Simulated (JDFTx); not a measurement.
# WN2 (P-6m2) in JDFTx: equation of state, part 2 of 2

JDFTx 1.7.0 (patched build).

### Step 7. Equation of state, PBEsol, 9.96 Å³/atom (volume scaled by 1.04)

File WN2.in:

```
lattice \
    5.5837437830    -2.7918718914     0.0000000000 \
    0.0000000000     4.8356639641     0.0000000000 \
    0.0000000000     0.0000000000     7.4690385634
coords-type Lattice
ion W      0.6666666667     0.3333333333     0.5000000000 1
ion N      0.0000000000     0.0000000000     0.1817509600 1
ion N      0.0000000000     0.0000000000     0.8182490400 1

ion-species pseudo/W.upf
ion-species pseudo/N.upf
elec-cutoff 42 336
elec-ex-corr gga-PBEsol
kpoint-folding 10 10 7
elec-smearing Fermi 0.0018374661
elec-n-bands 18
electronic-SCF nIterations 100 energyDiffThreshold 1e-09
electronic-minimize nIterations 30 energyDiffThreshold 1e-7
forces-output-coords Cartesian

dump-name run.$VAR
dump End Ecomponents EigStats BandEigs Kpoints Forces Stress ElecDensity Dtot KEdensity
```

Potentials or basis: PseudoDojo-SR-PBEsol-0.4.1-standard with smoothed tails.

Launch:

```
jdftx -c 1 -i WN2.in -o WN2.out
```

Log:

```text
*************** JDFTx 1.7.0 (patched build) ***************

Input parsed successfully to the following command list (including defaults):
[... the input with its defaults ...]

---------- Setting up symmetries ----------

Found 24 point-group symmetries of the bravais lattice
Found 12 space-group symmetries with basis
Applied RMS atom displacement 1.5197e-10 bohrs to make symmetries exact.

---------- Initializing the Grid ----------
R =
[      5.58374     -2.79187            0  ]
[            0      4.83566            0  ]
[            0            0      7.46904  ]
unit cell volume = 201.672
G =
[    1.12526   0.649671         -0  ]
[          0    1.29934          0  ]
[          0         -0   0.841231  ]
Minimum fftbox size, Smin = [  48  48  64  ]
Chosen fftbox size, S = [  48  48  64  ]

---------- Initializing tighter grid for wavefunction operations ----------
R =
[      5.58374     -2.79187            0  ]
[            0      4.83566            0  ]
[            0            0      7.46904  ]
unit cell volume = 201.672
G =
[    1.12526   0.649671         -0  ]
[          0    1.29934          0  ]
[          0         -0   0.841231  ]
Minimum fftbox size, Smin = [  36  36  44  ]
Chosen fftbox size, S = [  36  36  48  ]

---------- Exchange Correlation functional ----------
Initalized PBEsol GGA exchange.
Initalized PBEsol GGA correlation.

---------- Setting up pseudopotentials ----------
Width of ionic core gaussian charges (only for fluid interactions / plotting) set to 0

Reading pseudopotential file 'pseudo/W.upf':
  'W' pseudopotential, 'PBESOL' functional
  Generated using ONCVPSP code by D. R. Hamann
  14 valence electrons, 4 orbitals, 8 projectors, 1001 radial grid points, with lMax = 3
    5S    l: 0   occupation:  2.0   eigenvalue: -2.907164
    5P    l: 1   occupation:  6.0   eigenvalue: -1.588366
    5D    l: 2   occupation:  4.0   eigenvalue: -0.165815
    6S    l: 0   occupation:  2.0   eigenvalue: -0.211168
  Core radius for overlap checks: 2.00 bohrs.

Reading pseudopotential file 'pseudo/N.upf':
  'N' pseudopotential, 'PBESOL' functional
  Generated using ONCVPSP code by D. R. Hamann
  5 valence electrons, 2 orbitals, 4 projectors, 1001 radial grid points, with lMax = 1
    2S    l: 0   occupation:  2.0   eigenvalue: -0.678237
    2P    l: 1   occupation:  3.0   eigenvalue: -0.258576
  Core radius for overlap checks: 1.31 bohrs.

Initialized 2 species with 3 total atoms.

Folded 1 k-points by 10x10x7 to 700 k-points.

---------- Setting up k-points, bands, fillings ----------
Adding inversion symmetry to k-mesh for non-inversion-symmetric unit cell.
Reduced to 56 k-points under symmetry.
Computing the number of bands and number of electrons
Calculating initial fillings.
nElectrons:  24.000000   nBands: 18   nStates: 56

----- Setting up reduced wavefunction bases (one per k-point) -----
average nbasis = 2621.739 , ideal nbasis = 2621.889

---------- Setting up ewald sum ----------
Optimum gaussian width for ewald sums = 1.948073 bohr.
Real space sum over 1089 unit cells with max indices [  5  5  4  ]
Reciprocal space sum over 2535 terms with max indices [  6  6  7  ]

---------- Allocating electronic variables ----------
Initializing wave functions:  linear combination of atomic orbitals
W pseudo-atom occupations:   s ( 2 2 )  p ( 6 )  d ( 4 )
N pseudo-atom occupations:   s ( 2 )  p ( 3 )
	FillingsUpdate:  mu: +0.624880635  nElectrons: 24.000000
LCAOMinimize: Iter:   0  F: -88.7808620411622655  |grad|_K:  6.908e-03  alpha:  1.000e+00
	FillingsUpdate:  mu: +0.647155989  nElectrons: 24.000000
LCAOMinimize: Iter:   1  F: -88.9036755294008572  |grad|_K:  2.569e-03  alpha:  1.762e-01  linmin: -4.584e-01  cgtest:  9.232e-01
LCAOMinimize: Encountered beta<0, resetting CG.
[... 10 lines of inner loops ...]
LCAOMinimize: Iter:   6  F: -88.9220788208332777  |grad|_K:  1.927e-06  alpha:  6.896e-01  linmin: -2.329e-05  cgtest: -7.176e-04
	FillingsUpdate:  mu: +0.646514373  nElectrons: 24.000000
LCAOMinimize: Iter:   7  F: -88.9220788326911418  |grad|_K:  1.642e-07  alpha:  3.160e-01  linmin:  1.222e-04  cgtest: -1.126e-03
LCAOMinimize: Converged (|Delta F|<1.000000e-06 for 2 iters).

-------- Electronic minimization -----------
Will mix electronic density at each iteration.
	FillingsUpdate:  mu: +0.646514373  nElectrons: 24.000000
	FillingsUpdate:  mu: +0.631897323  nElectrons: 24.000000
SCF: Cycle:  0   F: -89.035071549440815   dF: -1.130e-01   |Residual|: 1.072e-01   |deigs|: 2.089e-02
	FillingsUpdate:  mu: +0.629651081  nElectrons: 24.000000
SCF: Cycle:  1   F: -89.039258720526703   dF: -4.187e-03   |Residual|: 5.377e-02   |deigs|: 5.061e-03
	FillingsUpdate:  mu: +0.627668452  nElectrons: 24.000000
SCF: Cycle:  2   F: -89.039743066531130   dF: -4.843e-04   |Residual|: 1.184e-02   |deigs|: 5.524e-03
	FillingsUpdate:  mu: +0.628076664  nElectrons: 24.000000
SCF: Cycle:  3   F: -89.039941922031559   dF: -1.989e-04   |Residual|: 4.645e-03   |deigs|: 1.484e-03
	FillingsUpdate:  mu: +0.628726000  nElectrons: 24.000000
SCF: Cycle:  4   F: -89.039948992992464   dF: -7.071e-06   |Residual|: 1.943e-03   |deigs|: 1.027e-03
	FillingsUpdate:  mu: +0.628678044  nElectrons: 24.000000
SCF: Cycle:  5   F: -89.039950821284918   dF: -1.828e-06   |Residual|: 4.757e-04   |deigs|: 3.085e-04
	FillingsUpdate:  mu: +0.628686670  nElectrons: 24.000000
SCF: Cycle:  6   F: -89.039951000434201   dF: -1.791e-07   |Residual|: 1.173e-04   |deigs|: 1.609e-04
	FillingsUpdate:  mu: +0.628701943  nElectrons: 24.000000
SCF: Cycle:  7   F: -89.039951061434408   dF: -6.100e-08   |Residual|: 5.017e-05   |deigs|: 1.477e-04
	FillingsUpdate:  mu: +0.628704193  nElectrons: 24.000000
SCF: Cycle:  8   F: -89.039951075201316   dF: -1.377e-08   |Residual|: 1.923e-05   |deigs|: 1.308e-04
	FillingsUpdate:  mu: +0.628701914  nElectrons: 24.000000
SCF: Cycle:  9   F: -89.039951080824494   dF: -5.623e-09   |Residual|: 7.485e-06   |deigs|: 1.825e-04
	FillingsUpdate:  mu: +0.628700978  nElectrons: 24.000000
SCF: Cycle: 10   F: -89.039951082145109   dF: -1.321e-09   |Residual|: 5.073e-06   |deigs|: 1.136e-04
	FillingsUpdate:  mu: +0.628700571  nElectrons: 24.000000
SCF: Cycle: 11   F: -89.039951082739904   dF: -5.948e-10   |Residual|: 1.581e-06   |deigs|: 2.586e-04
	FillingsUpdate:  mu: +0.628700846  nElectrons: 24.000000
SCF: Cycle: 12   F: -89.039951082871596   dF: -1.317e-10   |Residual|: 1.449e-06   |deigs|: 1.252e-04
SCF: Converged (|Delta E|<1.000000e-09 for 2 iters).

Setting wave functions to eigenvectors of Hamiltonian

# Stress tensor in Cartesian coordinates [Eh/a0^3]:
[  0.000598414  1.23752e-14            0  ]
[   1.2375e-14  0.000598414            0  ]
[            0            0  0.000700595  ]

# Ionic positions in lattice coordinates:
ion W   0.666666666677778   0.333333333322222   0.500000000000000 1
ion N   0.000000000011111  -0.000000000011111   0.181750960000000 1
ion N   0.000000000011111  -0.000000000011111   0.818249040000000 1

# Forces in Cartesian coordinates:
force W  -0.000000000000000   0.000000000000000   0.000000000000000 1
force N  -0.000000000000000  -0.000000000000000   0.005350862923864 1
force N   0.000000000000000  -0.000000000000000  -0.005350862923863 1

# Energy components:
   Eewald =      -74.5294546351398424
       EH =       13.6529397556527048
     Eloc =      -58.0988670922153432
      Enl =       10.6823176866544944
      Exc =      -22.4620961502051664
 Exc_core =        7.5117189001348503
       KE =       34.2034904538344477
-------------------------------------
     Etot =      -89.0399510812838457
       TS =        0.0000000015877521
-------------------------------------
        F =      -89.0399510828715961

IonicMinimize: Iter:   0  F: -89.039951082871596  |grad|_K:  2.522e-03
IonicMinimize: None of the convergence criteria satisfied after 0 iterations.

#--- Lowdin population analysis ---
# oxidation-state W +0.944
# oxidation-state N -0.411 -0.411

Dumping 'run.eigStats' ...
	eMin: -2.137363 at state 0 ( [ +0.000000 +0.000000 +0.000000 ] spin 0 )
	HOMO: +0.602923 at state 55 ( [ +0.300000 +0.300000 +0.428571 ] spin 0 )
	mu  : +0.628701
	LUMO: +0.655543 at state 55 ( [ +0.300000 +0.300000 +0.428571 ] spin 0 )
	eMax: +1.032203 at state 55 ( [ +0.300000 +0.300000 +0.428571 ] spin 0 )
	HOMO-LUMO gap: +0.052620
	Optical gap  : +0.052620 at state 55 ( [ +0.300000 +0.300000 +0.428571 ] spin 0 )
Done!
[note: mu as printed may lie anywhere between the filled and the empty levels]
```

Results:

```
Free energy            : -2422.9005 eV
Pressure               : -18.6 GPa
Largest force          : 0.275 eV/Å
Band gap on the k mesh : 1.43 eV, direct
Loewdin charges        : W +0.94; N -0.41 e
```

Caveat: spin-orbit coupling is left out, which moves the levels of the heavy elements; an odd mesh through Γ misses points on the zone boundary, where band edges often lie.

### Step 8. Equation of state, PBEsol, 10.15 Å³/atom (volume scaled by 1.06)

Edit WN2.in of step 7 so:

```diff
@@ -1,5 +1,5 @@
 lattice \
-    5.5837437830    -2.7918718914     0.0000000000 \
-    0.0000000000     4.8356639641     0.0000000000 \
-    0.0000000000     0.0000000000     7.4690385634
+    5.6193099889    -2.8096549943     0.0000000000 \
+    0.0000000000     4.8664652019     0.0000000000 \
+    0.0000000000     0.0000000000     7.5166133402
 coords-type Lattice
```

Launch:

```
jdftx -c 1 -i WN2.in -o WN2.out
```

The run converged. Its results:

```yaml
Free_energy: -2422.8238 eV
Pressure: -24.1 GPa
Largest_force: 0.336 eV/Å
Band_gap_on_the_k_mesh: 1.36 eV, direct
Loewdin_charges: W +0.95; N -0.41 e
```

Caveat: spin-orbit coupling is left out, which moves the levels of the heavy elements; an odd mesh through Γ misses points on the zone boundary, where band edges often lie.

### Step 9. Equation of state, PBEsol

Potentials or basis: PseudoDojo-SR-PBEsol-0.4.1-standard with smoothed tails.

This step only gathers the single runs of the series.

What came out:

- Equilibrium volume: 9.44 Å³/atom
- Bulk modulus at fixed shape and positions: 389 GPa
- Pressure derivative of the bulk modulus: 4.4

Energy against volume, from the lowest point:
```tsv
volume (Å³/atom)	energy (meV/atom)
9.004	26.27
9.195	7.71
9.387	0.00
9.578	2.02
9.770	12.77
9.962	31.34
10.153	56.91
```

Caveat: the cell was scaled at fixed shape and fractional positions, which overstates the stiffness of a crystal with free parameters, most of all of layers and chains. The run has no spin-orbit coupling, so splittings on W are missing.
